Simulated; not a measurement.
# Could InAg$_{3}$ exist in this structure?

Plane-wave DFT with scalar-relativistic PAW potentials. The crystal relaxes under PBE to Pm-3m with a = 4.235 Å, 18.99 Å³/atom. No spin polarisation.

```
CELL_PARAMETERS angstrom
4.23492 0.00000 0.00000
0.00000 4.23492 0.00000
0.00000 0.00000 4.23492
ATOMIC_POSITIONS crystal
In 0.00000 0.00000 0.00000
Ag 0.00000 0.50000 0.50000
Ag 0.50000 0.00000 0.50000
Ag 0.50000 0.50000 0.00000
```

**Question.** Test it against the elements, against displacements at the zone centre and against strain.

**Answer.**
- Energy over the elements: -0.041 eV/atom (PBE, standard states in the same functional, gases uncorrected)
- Optical modes at Γ: all 9 real, 101 to 166 cm⁻¹ (LDA, no gap at this level, so no LO-TO term)
- Least eigenvalue of the elastic tensor: 27 GPa (LDA, smearing 0.15 eV on a cell relaxed with it; where the run has no gap this value hangs on mesh and smearing)

It passes all three tests. So it is a local minimum against everything tried and bound against the elements. Modes at other wave vectors, other structures and decomposition into other compounds weren't tested here. The modes and the tensor belong to cells relaxed at their own level (17.07 Å³/atom for the tensor), not to the cell shown; modes and shear constants soften as a cell grows, so the larger cell shown may fail a test that the smaller one passes.

Cost: 7 timed runs behind this needed 3.8 s to 5.1 min of wall time each (median 31 s), on 1 to 4 threads of Intel Xeon Platinum 8259CL (Skylake/Cascade Lake), where recorded. Among them: PBE cell relaxation (4 atoms), 51 s on one thread; LDA elastic-constant run (4 atoms), 2.5 min on one thread; LDA phonon run, 5.1 min on one thread. Each time covers all that its run computed. Some hosts were shared, so the times are rough. The program was a development build.
